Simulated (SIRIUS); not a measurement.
CaCl2 (Hydrophilite):

```
Ca Cl
1.0
     6.24000    0.00000    0.00000
     0.00000    6.43000    0.00000
     0.00000    0.00000    4.20000
Ca Cl
2 4
Direct
  0.50000 0.50000 0.50000
  0.00000 0.00000 0.00000
  0.22500 0.82500 0.50000
  0.77500 0.17500 0.50000
  0.72500 0.67500 0.00000
  0.27500 0.32500 0.00000
```

Base run:

- Program: SIRIUS 7.12.0
- Functional: PBEsol
- Potentials or basis: all-electron FP-LAPW
- Cutoff: 158 eV
- Basis: apw+lo standard
- k mesh: 5 × 4 × 6
- Occupations: fermi-dirac, width 0.05 eV
- Spin: no spin polarisation

Its results: band gap on the k mesh 5.29 eV, direct; largest force 0.196 eV/Å.

**Question.** The run is repeated on the same cell with these changes: functional from PBEsol to LDA. What comes out?

**Answer.** Band gap on the k mesh 5.11 eV, direct; largest force 0.216 eV/Å.

Wall time of the runs with 6 atoms in the input: LDA band structure, 11 min; PBEsol band structure, 12 min. They ran on one thread of AMD EPYC 7R43 (Zen 3). Each time covers all that its run computed. The hosts were shared, so the times are rough.
